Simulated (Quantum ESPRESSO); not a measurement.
Write an ASE script for Quantum ESPRESSO 7.5 that does the following.

```
Task                : single point
Functional          : PBEsol
Potentials or basis : SSSP 1.3 efficiency PBE
Cutoff              : 748 eV
Density cutoff      : 5987 eV
k mesh              : 8 × 8 × 8
Occupations         : fermi-dirac, width 0.05 eV
Spin                : collinear spin, ferromagnetic start
Starting moments    : [5.0, 0.0] μB
Mixing beta         : 0.3
Most SCF iterations : 120
SCF threshold       : 4e-10 Ry
```

The structure of SmS lies in POSCAR:

```
SmS
1.0
    0.0000000000      2.9400000000      2.9400000000
    2.9400000000      0.0000000000      2.9400000000
    2.9400000000      2.9400000000      0.0000000000
Sm S
1 1
Direct
    0.5000000000      0.5000000000      0.5000000000
    0.0000000000      0.0000000000      0.0000000000
```

One way to write it, as run:

run.py

```python
import numpy as np
from ase.calculators.espresso import Espresso, EspressoProfile
from ase.io import read

atoms = read('POSCAR')
atoms.set_initial_magnetic_moments([5.0, 0.0])

input_data = {
    'control': {'calculation': 'scf', 'prefix': 'pwscf', 'outdir': './tmp', 'tprnfor': True, 'tstress': True, 'disk_io': 'nowf'},
    'system': {'ecutwfc': 55.0, 'ecutrho': 440.0, 'nbnd': 21, 'input_dft': 'pbesol', 'occupations': 'smearing', 'smearing': 'fd', 'degauss': 0.00367493, 'nspin': 2},
    'electrons': {'conv_thr': 4e-10, 'electron_maxstep': 120, 'mixing_beta': 0.3},
}
pseudopotentials = {'Sm': 'Sm.paw.z_16.atompaw.wentzcovitch.v1.2.upf', 'S': 's_pbe_v1.4.uspp.F.UPF'}
profile = EspressoProfile(command='mpirun -n 2 pw.x -nk 2', pseudo_dir='pseudo')
dft = Espresso(profile=profile, input_data=input_data, pseudopotentials=pseudopotentials, kpts=(8, 8, 8), koffset=(0, 0, 0))
atoms.calc = dft

print(f'energy {atoms.get_potential_energy():.8f} eV')
print('forces (eV/A)')
print(np.round(atoms.get_forces(), 6))
print('stress (eV/A^3, Voigt)')
print(np.round(atoms.get_stress(), 8))
print(f'Fermi level {dft.get_fermi_level():.4f} eV')
```

Potentials or basis: SSSP 1.3 efficiency PBE.

Command:

```bash
$ OMP_NUM_THREADS=1 python run.py
```

Results of the run:

- Pressure: -5.5 GPa
- Band gap on the k mesh: none (metal or under the smearing width)
- Net moment: 5.90 μB per cell
- Absolute moment: 6.04 μB per cell
- Site moments: Sm +5.61; S -0.06 μB
- Valence electrons inside the program's atomic spheres: Sm 13.47; S 5.42

Caveat: the potentials were made for another functional, which shifts forces and pressure; the magnetic or orbital state may not be the lowest; spin-orbit coupling is left out, which moves the levels of the heavy elements; without U or exact exchange the f levels are misplaced, which can close gaps and shift moments and volumes.

It took 41 s on 2 MPI ranks on AMD EPYC 9R45 96-Core Processor (Zen 5), on a shared host, peak memory 0.72 GiB a rank.
